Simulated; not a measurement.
Varying the input for Tl

All trials start from this input:

```yaml
crystal:
  lattice:
    - [-1.941, 1.941, 1.941]
    - [1.941, -1.941, 1.941]
    - [1.941, 1.941, -1.941]
  atoms:
    - { symbol: Tl, position: [0.0, 0.0, 0.0] }
basis:
  ecutwfc: 420
kpoints:
  mp_grid: { grid: [6, 6, 6] }
hamiltonian:
  xc: pbe
scf:
  occupations: { method: gaussian, width: 0.1 }
output:
  forces: true
  stress: true
  eigenvalues: true
```

Command:

```bash
dft run input.yaml --threads 1 --pin off --max-ram 1331MiB --backend cpu --events-out ev --progress --plain --runs-dir out
```

The run converges in 6 SCF iterations on 16 irreducible k-points: pressure 2.37 GPa, no gap.

These settings were drawn at random to show what each does; none of the numbers is a converged property of the crystal. Each trial's input is given as a difference from the reference's; energies are extrapolated to zero smearing where there is one, and pressure is positive in compression. Charged cells sit in a uniform background, and their pressures hang on that convention.

Question: Trial 1:

```diff
 basis:
+  ecutrho_ratio: 6
 scf:
-  occupations: { method: gaussian, width: 0.1 }
+  occupations: { method: fermi_dirac, width: "0.01 Ry" }
```

What happens?

Answer: The run converges in 6 SCF iterations on 16 irreducible k-points: energy 6.75 meV per atom below the reference, pressure 2.38 GPa, no gap.

Question: Trial 2:

```diff
+total_charge: -1
-basis:
-  ecutwfc: 420
+basis: {}
 kpoints:
-  mp_grid: { grid: [6, 6, 6] }
+  mp_grid: { grid: [4, 4, 4], shift: [0.5, 0.5, 0] }
 hamiltonian:
-  xc: pbe
+  xc: blyp
 scf:
-  occupations: { method: gaussian, width: 0.1 }
+  occupations: { method: tetrahedron_uncorrected }
 output:
-  stress: true
+  stress: false
```

What does the program give?

Answer: The run converges in 8 SCF iterations on 15 irreducible k-points: no gap. It warns that the printed bands weren't solved further after the SCF; that the mesh lowers the symmetry.

Question: Trial 3:

```diff
 basis:
-  ecutwfc: 420
+  ecutwfc: "16 Ry"
 hamiltonian:
-  xc: pbe
+  xc: gga
 scf:
+  mixing: { beta: 0.035, ndim: 6 }
+  initial_density: { chi_scale: 0, normalization: atom }
+  max_iter: 51
```

What does the program give?

Answer: The program refuses the input:

```text
Error: YAML parse error: error: line 13 column 7: hamiltonian.xc: unknown variant `gga`, expected one of `lda`, `lda-pw`, `pw92`, `pbe`, `pbesol`, `rpbe`, `revpbe`, `blyp`, `pbe0`, `revpbe0`, `b3lyp`, `b3lyp5`, `hse06`, `wpbeh`, `hiss`, `lc_wpbe`, `cam_b3lyp`, `hf`, `r2scan` …
```

Next try, with these keys changed back:

```diff
 hamiltonian:
-  xc: gga
+  xc: pbe
```

The run converges in 7 SCF iterations on 16 irreducible k-points: energy 2.50 eV per atom above the reference, pressure 0.58 GPa (unreliable at so low a cutoff), no gap. It warns that the cutoff lies under the recommended one, 420 eV for these potentials.

Question: Trial 4:

```diff
+total_charge: -0.1
 scf:
+  convergence: { dr2_threshold: "1e-6 eV" }
```

What happens?

Answer: The run converges in 6 SCF iterations on 16 irreducible k-points: pressure 1.36 GPa (with the neutralising background of the charged cell), no gap. It warns that the SCF threshold is loose for the forces; that the SCF threshold is loose for the stress.

Question: Trial 5:

```diff
 basis:
-  ecutwfc: 420
+  ecutwfc: "21 Ry"
 kpoints:
-  mp_grid: { grid: [6, 6, 6] }
+  mp_grid: { grid: [2, 4, 3] }
+  band_path: { path: [[0, 0, 0], [0.5, 0, 0], [0.5, 0.5, 0.5]], npoints: 4 }
 scf:
-  occupations: { method: gaussian, width: 0.1 }
+  occupations: { method: cold, width: 0.07 }
+  convergence: { dr2_threshold: "1e-7 eV" }
```

What happens?

Answer: The run converges in 6 SCF iterations on 14 irreducible k-points: energy 81.0 meV per atom above the reference, pressure 3.63 GPa, no gap. It warns that the cutoff lies under the recommended one, 420 eV for these potentials; that the SCF threshold is loose for the stress; that the mesh lowers the symmetry.

Question: Trial 6:

```diff
 kpoints:
-  mp_grid: { grid: [6, 6, 6] }
+  mp_grid: { grid: [2, 3, 2] }
 hamiltonian:
-  xc: pbe
+  xc: rpbe
```

How does this run end?

Answer: The run converges in 6 SCF iterations on 6 irreducible k-points: pressure 5.43 GPa, no gap. It warns that the mesh lowers the symmetry.

Question: Trial 7:

```diff
 crystal:
+  symmetry: { space_group: 225 }
 basis:
-  ecutwfc: 420
+  ecutwfc: 260
 hamiltonian:
-  xc: pbe
+  xc: revpbe
 scf:
-  occupations: { method: gaussian, width: 0.1 }
+  occupations: { method: fermi_dirac }
+  max_iter: 53
```

What happens?

Answer: The program refuses the input:

```text
Error: YAML parse error: error: line 8 column 15: unknown field `space_group`, expected one of detect, time_reversal, analysis, tolerance, snap_tolerance, spin_inversion_symmetry
```

Next try, with these keys changed back:

```diff
 crystal:
-  symmetry: { space_group: 225 }
```

The run converges in 6 SCF iterations on 16 irreducible k-points: pressure 3.69 GPa, no gap. It warns that the cutoff lies under the recommended one, 420 eV for these potentials.

Wall-clock times, where recorded: PBE single point (5 runs), 1.9 to 3.8 s each; revPBE single point, 2.5 s; RPBE single point, 2.7 s; BLYP single point, 3.4 s. They ran on one thread (processor not recorded). This isn't a like-for-like benchmark. The program was a development build.
